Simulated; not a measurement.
# SiO2: convergence and cost

An exercise on one series of results from a longer session: the logs are not shown, and one member is left open.

Computed with an electronic-structure code (DFT PBE, scalar-relativistic, plane waves, PAW, unless a step's input says otherwise).

1 further run of the same task is left out (set aside as unsound or not needed).

## Starting point

The structure is trigonal, space group R32 (No. 155). The conventional cell has a = 7.951 Å, b = 7.951 Å, c = 7.850 Å, α = 90.00°, β = 90.00°, γ = 120.00°. Around Si (site symmetry 2) lie 4 O at 1.61 to 1.62 Å. O (site symmetry 2) has 2 Si at 1.62 Å as nearest neighbours. Around O (site symmetry 2) lie 2 Si at 1.61 Å.

As a file:

```cif
data_structure
_symmetry_space_group_name_H-M 'P 1'
_symmetry_Int_Tables_number 1
_cell_length_a 5.2839
_cell_length_b 5.2839
_cell_length_c 5.2839
_cell_angle_alpha 97.596
_cell_angle_beta 97.596
_cell_angle_gamma 97.596
_cell_volume 143.26
loop_
_atom_site_label
_atom_site_type_symbol
_atom_site_fract_x
_atom_site_fract_y
_atom_site_fract_z
_atom_site_occupancy
Si1 Si 0.71567 0.28433 0.50000 1
Si2 Si 0.50000 0.71567 0.28433 1
Si3 Si 0.28433 0.50000 0.71567 1
O1 O 0.30949 0.69051 0.50000 1
O2 O 0.50000 0.30949 0.69051 1
O3 O 0.69051 0.50000 0.30949 1
O4 O 0.00000 0.33352 0.66648 1
O5 O 0.66648 0.00000 0.33352 1
O6 O 0.33352 0.66648 0.00000 1
```

The structure comes from the Materials Project (structure only); it is used as listed.

## The base input

File input.yaml:

```yaml
crystal:
  lattice:
    - [3.9755720963, 2.29529762, 2.6165425814]
    - [-3.9755720963, 2.29529762, 2.6165425814]
    - [0.0, -4.59059524, 2.6165425814]
  atoms:
    - { symbol: Si, position: [0.71567092, 0.28432908, 0.5] }
    - { symbol: Si, position: [0.5, 0.71567092, 0.28432908] }
    - { symbol: Si, position: [0.28432908, 0.5, 0.71567092] }
    - { symbol: O, position: [0.30948823, 0.69051177, 0.5] }
    - { symbol: O, position: [0.5, 0.30948823, 0.69051177] }
    - { symbol: O, position: [0.69051177, 0.5, 0.30948823] }
    - { symbol: O, position: [0.0, 0.33351834, 0.66648167] }
    - { symbol: O, position: [0.66648167, 0.0, 0.33351834] }
    - { symbol: O, position: [0.33351834, 0.66648167, 0.0] }
basis:
  ecutwfc: 420
kpoints:
  mp_grid: { grid: [6, 6, 6] }
hamiltonian:
  xc: pbe
scf:
  occupations: { method: gaussian, width: 0.02 }
output:
  forces: true
  stress: true
  eigenvalues: true
  populations: true
  write_density: true
  write_potential: true
  elf: true
  volumetric_format: npy
```

It was run beforehand and gave: -591.3349 eV/atom at zero smearing, pressure 4.06 GPa, largest force 0.421 eV/Å, gap on the mesh 5.72 eV, in 7 SCF cycles and 14 s.

The first run:

File input.yaml:

```yaml
crystal:
  lattice:
    - [3.9755720963, 2.29529762, 2.6165425814]
    - [-3.9755720963, 2.29529762, 2.6165425814]
    - [0.0, -4.59059524, 2.6165425814]
  atoms:
    - { symbol: Si, position: [0.71567092, 0.28432908, 0.5] }
    - { symbol: Si, position: [0.5, 0.71567092, 0.28432908] }
    - { symbol: Si, position: [0.28432908, 0.5, 0.71567092] }
    - { symbol: O, position: [0.30948823, 0.69051177, 0.5] }
    - { symbol: O, position: [0.5, 0.30948823, 0.69051177] }
    - { symbol: O, position: [0.69051177, 0.5, 0.30948823] }
    - { symbol: O, position: [0.0, 0.333518335, 0.666481665] }
    - { symbol: O, position: [0.666481665, 0.0, 0.333518335] }
    - { symbol: O, position: [0.333518335, 0.666481665, 0.0] }
basis:
  ecutwfc: 150
kpoints:
  mp_grid: { grid: [6, 6, 6] }
hamiltonian:
  xc: pbe
scf:
  occupations: { method: gaussian, width: 0.02 }
output:
  forces: true
  stress: true
  eigenvalues: true
```

Launch:

```sh
$ dft run input.yaml --threads 2 --pin off --max-ram 5120MiB --backend cpu --events-out ev --progress --plain --runs-dir out
```

Steps of the session up to this table: Plane-wave cutoff: 150 eV; Plane-wave cutoff: 200 eV; Plane-wave cutoff: 250 eV; Plane-wave cutoff: 300 eV; Plane-wave cutoff: 350 eV; Plane-wave cutoff: 380 eV; Plane-wave cutoff: 460 eV; Plane-wave cutoff: 520 eV; Plane-wave cutoff set to 600 eV; Plane-wave cutoff: 700 eV; Plane-wave cutoff set to 850 eV.

One of the session's tables, all rows but one given; the rest of the session is left out.

It belongs to the step «The sweep of the plane-wave cutoff side by side». 

| cutoff (eV) | ΔE (meV/atom) | pressure (GPa) | largest change of a force component (eV/Å) | gap on the mesh (eV) |
| --- | --- | --- | --- | --- |
| 150 | 13208 | -9.77 | 1.115 | 4.107 |
| 200 | ? | ? | ? | ? |
| 250 | 1269 | 6.36 | 0.347 | 5.597 |
| 300 | 309 | 3.94 | 0.008 | 5.666 |
| 350 | 63.5 | 4.00 | 0.010 | 5.708 |
| 380 | 21.4 | 4.06 | 0.002 | 5.717 |
| 420 | 4.40 | 4.06 | 0.001 | 5.719 |
| 460 | 1.31 | 4.07 | 0.001 | 5.720 |
| 520 | 1.00 | 4.07 | 0.001 | 5.720 |
| 600 | 0.50 | 4.07 | 0.001 | 5.720 |
| 700 | 0.25 | 4.06 | 0.000 | 5.720 |
| 850 | 0.00 | 4.06 | 0.000 | 5.720 |

**Question.** Estimate the row for cutoff (eV) = 200.

Worked estimate for «ΔE (meV/atom)». A straight line through the neighbours (150, 13208) and (250, 1269) gives 13208 + (1269 − 13208) × (200 − 150) / (250 − 150) = 7238; a parabola fitted to 3 rows on both sides gives 5569.

As computed: ΔE (meV/atom): 4573; pressure (GPa): 7.17; largest change of a force component (eV/Å): 0.561; gap on the mesh (eV): 5.136. In «ΔE (meV/atom)» the line misses by +2665 and the parabola by +996.

To keep in mind: The listed cell is far from this method's equilibrium (4.1 GPa, forces up to 0.42 eV/Å), so its values are not those of the relaxed crystal. The settings are coarse, so take the values as rough. Warnings in the runs' records: cutoff below recommended.

Run times: 12 of the runs behind this (PBE single point; inputs of 9 atoms) took 3.7 to 20 s of wall time each (median 7.1 s), on 2 threads of Intel Xeon Platinum 8259CL (Skylake/Cascade Lake) or Intel Xeon Platinum 8488C (Sapphire Rapids). The hosts were shared with other jobs. The program was a development build.
